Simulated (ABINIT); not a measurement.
## Li2O in ABINIT: convergence with smearing width

Input of the first run (smearing width 0.272 eV); the others differ in this setting and in those tied to it:

File run.abi:

```
# Pseudopotentials
pp_dirpath "./"
pseudos "O.GGA_PBE-JTH.xml, Li.GGA_PBE-JTH.xml"

# Structure
acell 6.2184632232 6.2184632232 6.2184632232
rprim
     0.0000000000     0.7071067812     0.7071067812
     0.7071067812     0.0000000000     0.7071067812
     0.7071067812     0.7071067812     0.0000000000
ntypat 2
znucl 8 3
natom 3
typat 1 2 2
xred
     0.0000000000     0.0000000000     0.0000000000
     0.2500000000     0.2500000000     0.2500000000
     0.7500000000     0.7500000000     0.7500000000

# Plane-wave basis
ecut 23.0
pawecutdg 45.0
pawxcdev 0

# k points
kptopt 1
ngkpt 10 10 10
nshiftk 1
shiftk 0.0 0.0 0.0

# Exchange and correlation
ixc -116133

# Bands and occupations
nband 10
occopt 3
tsmear 0.272 eV

# SCF cycle
nstep 100
tolvrs 1.0e-9

# Output
iomode 3
prtwf 0
prtden 0
prteig 0
prtebands 0
```

Potentials or basis: JTH PAW PBE v2.0.

Launch:

```sh
$ abinit run.abi > log 2>&1
```

The cell comes from a database or a generator and needn't be the stable form of this composition.

Hardware: 1 thread of Arm Neoverse V1 (shared host).

| smearing width | energy less the tightest run, at zero smearing (meV/atom) | SCF cycles | CPU time (s) | peak memory (GiB) |
| --- | --- | --- | --- | --- |
| 0.272 eV | 0.02 | 11 | 23 | 0.1 |
| 0.2 eV | 0.00 | 11 | 23 | 0.1 |
| 0.136 eV | 0.00 | 11 | 23 | 0.1 |
| 0.1 eV | 0.00 | 11 | 23 | 0.1 |
| 0.05 eV | 0.00 | 11 | 23 | 0.1 |
| 0.025 eV | 0.00 | 11 | 23 | 0.1 |
| 0.01 eV | 0.00 | 11 | 23 | 0.1 |

Against the tightest run, the energy stays within 1 meV/atom from 0.272 eV on. The tightest run that finished is the yardstick and may itself not be fully converged.
